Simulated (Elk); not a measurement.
Sc L2,3-edge absorption of Sc

```
CELL_PARAMETERS angstrom
3.29122 0.00000 0.00000
-1.64561 2.85028 0.00000
0.00000 0.00000 5.33257
ATOMIC_POSITIONS crystal
Sc 0.33333 0.66667 0.25000
Sc 0.66667 0.33333 0.75000
```

Atom numbers follow the list: Sc1, Sc2.

The cell is the one relaxed in the Materials Project (mp-67), not relaxed further here; entries there can be hypothetical.

These are results of Elk 11.2.3 with local patches, DFT, PBE, all-electron APW+lo, Dirac cores, scalar-relativistic bands with second-variational spin-orbit coupling, not measurements.

Numerical set-up: a Γ-centred 12×12×6 k mesh, Fermi–Dirac smearing of 0.272 eV, R·Kmax = 8 on the mean sphere radius, lmax = 10, spin-polarised from start moments Sc1 up, Sc2 up (the moments died away, and the run ended non-magnetic); no run of a second program bears this one out, and levels, gaps and moments can depend on Elk's basis and start; second-variational spin–orbit splittings of p shells run somewhat low.

The Sc 2p shell is put among the bands by a local orbital, and Im ε is summed over dipole transitions between independent particles: no core hole and no many-body shifts, Lorentzian width 0.27 eV, then smoothed by a Gaussian of σ = 0.45 eV. The mean is that of the xx, yy and zz components. Energies count from the threshold (the core level to the lowest empty state), 381 eV on the Kohn–Sham scale; measured edges lie higher. Transitions from the deeper spin–orbit partner start 4.6 eV higher, and overlap the range shown. Heights depend on the basis, and the smearing of the occupations adds weight just under the threshold. Peak positions grow less certain, by 1 to 2 eV, past some 12 eV over an onset, and fine ripples come from the finite k mesh.

(1) Where do the distinct peaks (prominence of 5 units or more within the range shown) of the orientation-averaged spectrum lie (height, with the largest as 100)?

(2) Tabulate the spectrum, scaled to 100 at the maximum of the mean.

## Answers

(1) 3.5 eV (100), 8.0 eV (68).

(2) 
```tsv
E − threshold (eV)	mean
-1.4	4
-0.7	9
-0.1	20
0.6	38
1.3	59
1.9	67
2.6	73
3.3	95
3.9	92
4.6	60
5.3	47
5.9	47
6.6	51
7.3	60
7.9	68
8.6	60
9.2	39
9.9	31
10.6	29
11.2	28
11.9	28
12.6	25
13.2	21
13.9	19
14.6	20
15.2	22
15.9	21
16.5	20
17.2	19
17.9	18
```

The Elk run behind this (2 atoms in its input) took 20 min of wall time on one thread (processor not recorded).
